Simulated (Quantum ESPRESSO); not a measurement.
Crystal: TaC.

```
Ta C
1.0
     0.00000    2.22300    2.22300
     2.22300    0.00000    2.22300
     2.22300    2.22300    0.00000
Ta C
1 1
Direct
  0.00000 0.00000 0.00000
  0.50000 0.50000 0.50000
```

A run of Quantum ESPRESSO 7.5 on this cell left the log below. Logs are shortened: lines on timing, memory, paths and dates and some standing lists are left out, and cuts for length are marked.

```text
This program is part of the open-source Quantum ESPRESSO suite
     for quantum simulation of materials; please cite
         "P. Giannozzi et al., J. Phys.:Condens. Matter 21 395502 (2009);
         "P. Giannozzi et al., J. Phys.:Condens. Matter 29 465901 (2017);
         "P. Giannozzi et al., J. Chem. Phys. 152 154105 (2020);
     in publications or presentations arising from this work. More details at

     file C.pbe-n-kjpaw_psl.1.0.0.UPF: wavefunction(s)  2S 2P renormalized

     IMPORTANT: XC functional enforced from input :
     Exchange-correlation= PZ
                           (   1   1   0   0   0   0   0)
     Any further DFT definition will be discarded
     Please, verify this is what you really want

     Message from routine setup:
     using ibrav=0 with symmetry is DISCOURAGED, use correct ibrav instead

     G-vector sticks info
     --------------------
     sticks:   dense  smooth     PW     G-vecs:    dense   smooth      PW
     Sum        1069     535    163                23049     8099    1459

     Using Slab Decomposition

     bravais-lattice index     =            0
     lattice parameter (alat)  =       5.9409  a.u.
     unit-cell volume          =     148.2672 (a.u.)^3
     number of atoms/cell      =            2
     number of atomic types    =            2
     number of electrons       =        17.00
     number of Kohn-Sham states=           18
     kinetic-energy cutoff     =      55.0000  Ry
     charge density cutoff     =     440.0000  Ry
     scf convergence threshold =      4.0E-10
     mixing beta               =       0.3000
     number of iterations used =            8  plain     mixing
     Exchange-correlation= PZ
                           (   1   1   0   0   0   0   0)
     Hubbard projectors: ortho-atomic
     Hubbard parameters of DFT+U (Dudarev formulation) in eV:
     U(Ta-5d) =  6.0000

     Internal variables: lda_plus_u =T, lda_plus_u_kind = 0

     Internal variables: orbital_resolved =F, hub_pot_fix =F, apply_U = F

     celldm(1)=   5.940915  celldm(2)=   0.000000  celldm(3)=   0.000000
     celldm(4)=   0.000000  celldm(5)=   0.000000  celldm(6)=   0.000000

     crystal axes: (cart. coord. in units of alat)
               a(1) = (   0.000000   0.707107   0.707107 )
[... 256 lines left out ...]
     Davidson diagonalization with overlap
     ethr =  2.84E-12,  avg # of iterations =  1.8

     negative rho (up, down):  9.986E-02 0.000E+00

     End of self-consistent calculation

     =================== HUBBARD OCCUPATIONS ===================
     ------------------------ ATOM    1 ------------------------
     Tr[ns(  1)] =   3.54901
     eigenvalues:
       0.336  0.336  0.336  0.383  0.383
     eigenvectors (columns):
      -0.000  0.000 -0.000 -0.612  0.791
      -0.300  0.900 -0.315  0.000  0.000
      -0.574  0.093  0.813  0.000 -0.000
       0.000 -0.000  0.000  0.791  0.612
       0.762  0.425  0.489 -0.000  0.000
     occupation matrix ns (before diag.):
       0.383 -0.000 -0.000  0.000  0.000
      -0.000  0.336 -0.000  0.000  0.000
      -0.000 -0.000  0.336  0.000  0.000
       0.000  0.000  0.000  0.383 -0.000
       0.000  0.000  0.000 -0.000  0.336

     Number of occupied Hubbard levels =    3.5490

          k = 0.0000 0.0000 0.0000 (   965 PWs)   bands (ev):

   -48.8805 -15.2425 -15.2425 -15.2425   5.3126  19.3030  19.3030  19.3030
    19.6699  19.6699  19.6699  21.0421  21.0421  26.8061  29.7031  44.0208
    44.0208  44.0208

          k = 0.0707 0.0707-0.0707 (   995 PWs)   bands (ev):
[... 175 lines left out ...]
   -48.8075 -15.8971 -15.4996 -15.4996   7.8285  15.4579  16.1188  18.3666
    18.3666  23.0018  24.7081  24.7081  26.7511  28.4068  31.9660  37.9394
    37.9394  39.5937

          k = 0.2828 0.1414 0.0000 (  1014 PWs)   bands (ev):

   -48.8521 -15.5686 -15.3575 -15.2921   6.9873  14.7624  16.7004  16.7116
    19.5161  22.0515  22.6363  23.5440  26.4991  29.7984  33.2184  35.2309
    38.5691  39.4568

          k = 0.3536 0.2121-0.0707 (  1018 PWs)   bands (ev):
[... 85 lines left out ...]
   -48.8143 -15.7530 -15.6314 -15.5011   8.6088  15.1625  15.3230  15.4085
    21.0449  22.9695  24.7190  24.9536  26.7112  31.8628  32.6556  34.2481
    36.8070  39.9026

     the Fermi energy is    20.4764 ev

!    total energy              =    -158.93488918 Ry
     estimated scf accuracy    <          1.8E-10 Ry
     smearing contrib. (-TS)   =      -0.00035434 Ry
     internal energy E=F+TS    =    -158.93453484 Ry

     The total energy is F=E-TS. E is the sum of the following terms:
     one-electron contribution =      -6.53867788 Ry
     hartree contribution      =      13.69704837 Ry
     xc contribution           =     -46.49985989 Ry
     ewald contribution        =    -114.44459406 Ry
     Hubbard energy            =       0.50366446 Ry
     one-center paw contrib.   =      -5.65211585 Ry

     convergence has been achieved in  12 iterations

     negative rho (up, down):  9.986E-02 0.000E+00

     Forces acting on atoms (cartesian axes, Ry/au):

     atom    1 type  1   force =    -0.00000000   -0.00000000    0.00000000
     atom    2 type  2   force =     0.00000000    0.00000000   -0.00000000

     Total force =     0.000000     Total SCF correction =     0.000000

     Computing stress (Cartesian axis) and pressure

     negative rho (up, down):  9.986E-02 0.000E+00
          total   stress  (Ry/bohr**3)                   (kbar)     P=       -9.95
  -0.00006762   0.00000000   0.00000000           -9.95        0.00        0.00
   0.00000000  -0.00006762   0.00000000            0.00       -9.95        0.00
   0.00000000   0.00000000  -0.00006762            0.00        0.00       -9.95

=------------------------------------------------------------------------------=
   JOB DONE.
=------------------------------------------------------------------------------=
```

Q: Write the input and the command behind it.

A: Single point with LDA+U, no spin polarisation. The files as run (others can give the same):

pw.in
```
&CONTROL
  calculation = 'scf'
  prefix = 'pwscf'
  outdir = './tmp'
  pseudo_dir = './pseudo'
  tprnfor = .true.
  tstress = .true.
  disk_io = 'nowf'
/
&SYSTEM
  ibrav = 0
  nat = 2
  ntyp = 2
  ecutwfc = 55
  ecutrho = 440
  nbnd = 18
  input_dft = 'pz'
  occupations = 'smearing'
  smearing = 'fd'
  degauss = 0.00367493
/
&ELECTRONS
  conv_thr = 4d-10
  electron_maxstep = 120
  mixing_beta = 0.3
/
ATOMIC_SPECIES
Ta   180.9479 Ta_pbe_v1.uspp.F.UPF
C     12.0110 C.pbe-n-kjpaw_psl.1.0.0.UPF
CELL_PARAMETERS angstrom
   0.0000000000    2.2230000000    2.2230000000
   2.2230000000    0.0000000000    2.2230000000
   2.2230000000    2.2230000000    0.0000000000
ATOMIC_POSITIONS angstrom
Ta     0.0000000000    0.0000000000    0.0000000000
C      2.2230000000    2.2230000000    2.2230000000
K_POINTS automatic
10 10 10 0 0 0
HUBBARD {ortho-atomic}
U Ta-5d 6.0
```

Potentials or basis: SSSP 1.3 efficiency PBE.
The run is started by
```console
$ OMP_NUM_THREADS=1 pw.x -in pw.in > pw.out
```

Caveat: the potentials were made for another functional, which shifts forces and pressure; U without spin polarisation on a metal has little footing; the U is typed as a test and isn't derived for this compound.

Cost: the LDA+U single point behind this (2 atoms in its input) took 24 s of wall time on one thread of Arm Neoverse V1. The host was shared with other jobs, which can slow a run.
